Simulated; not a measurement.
Input and command of a plane-wave DFT calculation:

```yaml
crystal:
  lattice:
    - [0.0, 0.0, -2.7172921081]
    - [-4.0945565503, 0.0, 0.0]
    - [-0.3410765606, 9.816273121, 0.0]
  atoms:
    - { symbol: Ru, position: [1.0, -0.0312375, 0.375] }
    - { symbol: Ru, position: [1.0, -0.0728875, 0.875] }
    - { symbol: Ru, position: [0.5, 0.4895875, 0.125] }
    - { symbol: Ru, position: [0.5, 0.4479375, 0.625] }
    - { symbol: "N", position: [0.5, 0.5943039198, 0.3292574073] }
    - { symbol: "N", position: [0.5, 0.5526539198, 0.8292574073] }
    - { symbol: "N", position: [0.0, 0.8716667962, 0.0792574073] }
    - { symbol: "N", position: [0.0, 0.8300167962, 0.5792574073] }
    - { symbol: "N", position: [0.5, 0.3015710802, 0.9207425927] }
    - { symbol: "N", position: [0.5, 0.3432210802, 0.4207425927] }
    - { symbol: "N", position: [1.0, 0.1075082038, 0.1707425927] }
    - { symbol: "N", position: [1.0, 0.0658582038, 0.6707425927] }
basis:
  ecutwfc: 420
kpoints:
  mp_grid: { grid: [17, 11, 5] }
hamiltonian:
  xc: pbe
scf:
  occupations: { method: gaussian, width: 0.15 }
output:
  forces: true
  stress: true
  eigenvalues: true
```

```bash
dft run input.yaml --threads 2 --pin off --max-ram 5120MiB --backend cpu --events-out ev --progress --plain --runs-dir out
```

Processor: Arm Neoverse V1, 2 threads, on a host shared with other jobs.

Problem. How long does it run, and how much memory does it take?

Solution. About 80 s on 2 threads of Arm Neoverse V1 (shared host), peak memory 1.3 GiB. It solves 64 bands at 252 k points (the mesh reduced by the symmetry that the task leaves, which can be less than the crystal's) with about 2163 plane waves, in 8 SCF iterations.
